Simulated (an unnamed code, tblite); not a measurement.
# GaAs with GFN1-xTB from a Python script

These are simulated results from tblite 0.8.0, not measurements. The cell began as a database structure and was relaxed with r2SCAN in plane waves (unnamed code). All runs are without spin polarisation.

Space group P6_3mc (No. 186), hexagonal; conventional cell a = 3.995 Å, c = 6.583 Å, 22.75 Å³ an atom. Around Ga lie 4 As at 2.45–2.46 Å; around As lie 4 Ga at 2.45–2.46 Å.

tblite solves periodic systems at the zone centre alone, so the script builds a cluster of 3×3×2 conventional cells (72 atoms), which folds in a coarse mesh of k points.

The script, run.py:

```python
import json
from ase import Atoms
from ase.build import make_supercell
from ase.units import Bohr, GPa, Hartree
from tblite.interface import Calculator

atoms = Atoms(['Ga', 'Ga', 'As', 'As'],
              cell=[[3.994909, 0.0, 0.0], [-1.997454, 3.459693, -0.0], [0.0, 0.0, 6.583033]],
              scaled_positions=[[0.333333, 0.666667, 1.000046], [0.666667, 0.333333, 0.500046], [0.333333, 0.666667, 0.373954], [0.666667, 0.333333, 0.873954]],
              pbc=True)
cluster = make_supercell(atoms, [[3, 0, 0], [0, 3, 0], [0, 0, 2]])
calc = Calculator('GFN1-xTB', cluster.numbers, cluster.positions / Bohr, lattice=cluster.cell[:] / Bohr, periodic=cluster.pbc)
calc.set('temperature', 0.02 / Hartree)
calc.set('max-iter', 150)
res = calc.singlepoint()
levels = res.get('orbital-energies') * Hartree
nv = round(res.get('orbital-occupations').sum() / 2)
cells = len(cluster) // len(atoms)
out = {'energy_per_cell': res.get('energy') * Hartree / cells, 'homo': levels[nv - 1], 'lumo': levels[nv],
       'stress': (-res.get('virial') * Hartree / cluster.get_volume() / GPa).tolist(), 'charges': res.get('charges')[:len(atoms)].tolist(), 'electrons': 2 * nv / cells}
json.dump(out, open('results.json', 'w'))
for key, value in out.items():
    print(key, value)
```

Command: `python run.py`.

Output:

```
------------------------------------------------------------
  cycle        total energy    energy error   density error
------------------------------------------------------------
      1     -134.4207009843  -1.3431050E+02   4.1401087E-01
      2     -128.6338786021   5.7868224E+00   3.8185191E-01
      3     -119.0693982758   9.5644803E+00   4.1710092E-01
      4     -135.0498716636  -1.5980473E+01   2.8682200E-02
      5     -135.0561238190  -6.2521553E-03   2.6740261E-02
      6     -135.0890397421  -3.2915923E-02   2.5339897E-03
      7     -135.0900604887  -1.0207467E-03   1.0989199E-03
      8     -135.0901249229  -6.4434159E-05   7.0856608E-04
      9     -135.0901388430  -1.3920075E-05   5.7288063E-04
     10     -135.0901587849  -1.9941930E-05   1.5025218E-04
     11     -135.0901612510  -2.4661124E-06   2.2855098E-06
     12     -135.0901612504   5.7025318E-10   3.1374589E-06
------------------------------------------------------------

energy_per_cell -204.22169588221192
homo -6.1610339856445275
lumo -5.606605079316274
stress [[5.006466778004569, -1.7699272103886194e-05, 4.887120661974694e-07], [-1.7699272103607805e-05, 5.006445404603099, -2.8216582488501706e-07], [4.887120661569844e-07, -2.821658249613215e-07, 2.282417129701521]]
charges [0.02627318011191221, 0.026273843522404416, -0.026255665475092893, -0.02625937960012248]
electrons 16.0
```

The cycle table is in hartree for the whole cluster, and the lines after it are in eV (the energy for one cell). The printed stress is in GPa and positive in compression, and the pressure is its mean diagonal.

GFN1-xTB gives a gap of 0.55 eV. On the same cell, plane-wave PBE (unnamed code, 12×12×4 k points and the special points) gives a gap of 0.47 eV and r2SCAN a gap of 0.97 eV; on shared hosts these took about 20 and 49 core-seconds on the 4-atom cell. Semilocal gaps usually lie below measured ones. xTB was fitted to molecules, so gaps, charges and pressures of solids can be far off, and the gap also depends on the size of the cluster.

The same script was run on cells scaled at fixed shape and fractional coordinates:

| volume (Å³/atom) | energy (meV/atom) | pressure (GPa, positive in compression) | gap (eV) |
| --- | --- | --- | --- |
| 20.02 | 174.3 | 18.28 | 2.07 |
| 21.38 | 57.3 | 9.77 | 1.64 |
| 22.75 | 0.0 | 4.10 | 0.55 |
| 24.11 | -24.3 | 2.31 | 0.00 |
| 25.48 | -30.0 | -0.88 | 0.00 |

The pressure crosses zero near 25.1 Å³/atom, but the curve is too rough for a fit.

xTB was fitted mostly to molecules, and a small cluster samples few k points, so gaps, pressures and kinks along a curve can be far from a solid's.

The runs are scalar-relativistic, without spin-orbit coupling.
